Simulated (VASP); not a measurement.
The system is PbAu2.

```
CELL_PARAMETERS angstrom
0.00000 3.96350 3.96350
3.96350 0.00000 3.96350
3.96350 3.96350 0.00000
ATOMIC_POSITIONS crystal
Pb 0.75000 0.75000 0.75000
Pb 0.50000 0.50000 0.50000
Au 0.12500 0.62500 0.12500
Au 0.12500 0.12500 0.62500
Au 0.62500 0.12500 0.12500
Au 0.12500 0.12500 0.12500
```

| Item | Value |
| --- | --- |
| Program | VASP 6.6.1 |
| Task | relaxation of cell and atoms |
| Functional | PBE |
| Potentials or basis | VASP PAW PBE potentials, release 64 (Pb_d_GW, Au_sv_GW) |
| Cutoff | 680 eV |
| k mesh | 6 × 6 × 6 |
| Occupations | fermi-dirac, width 0.05 eV |
| Spin | no spin polarisation |

At the start: pressure 7.0 GPa; volume 20.75 Å³/atom.

Question: How do energy, volume and symmetry change on relaxing?

Answer: Over 4 steps the energy falls by 30.0 meV/atom and the volume is 22.21 Å³/atom (+7.0 %); space group Fd-3m (No. 227, to 0.05 Å).

The path:
| step | energy change (eV) | largest force (eV/Å) | pressure (GPa) | volume (Å³) |
| --- | --- | --- | --- | --- |
| 1 | 0.0000 | 0.0000 | 7.02 | 124.53 |
| 2 | -0.0623 | 0.0000 | -4.28 | 141.64 |
| 3 | -0.1802 | 0.0000 | -0.11 | 133.45 |
| 4 | -0.1801 | 0.0000 | 0.06 | 133.26 |

Final structure:
```cif
data_structure
_symmetry_space_group_name_H-M 'P 1'
_symmetry_Int_Tables_number 1
_cell_length_a 5.7333
_cell_length_b 5.7333
_cell_length_c 5.7333
_cell_angle_alpha 60.000
_cell_angle_beta 60.000
_cell_angle_gamma 60.000
_cell_volume 133.26
loop_
_atom_site_label
_atom_site_type_symbol
_atom_site_fract_x
_atom_site_fract_y
_atom_site_fract_z
_atom_site_occupancy
Pb1 Pb 0.75000 0.75000 0.75000 1
Pb2 Pb 0.50000 0.50000 0.50000 1
Au1 Au 0.12500 0.62500 0.12500 1
Au2 Au 0.12500 0.12500 0.62500 1
Au3 Au 0.62500 0.12500 0.12500 1
Au4 Au 0.12500 0.12500 0.12500 1
```

The PBE cell relaxation behind this (6 atoms in its input) took 16 min on one MPI rank of Intel Xeon Platinum 8259CL (Skylake/Cascade Lake). Command: `mpirun -np 1 vasp_std > vasp.out`. The host was shared with other jobs, which can slow a run.
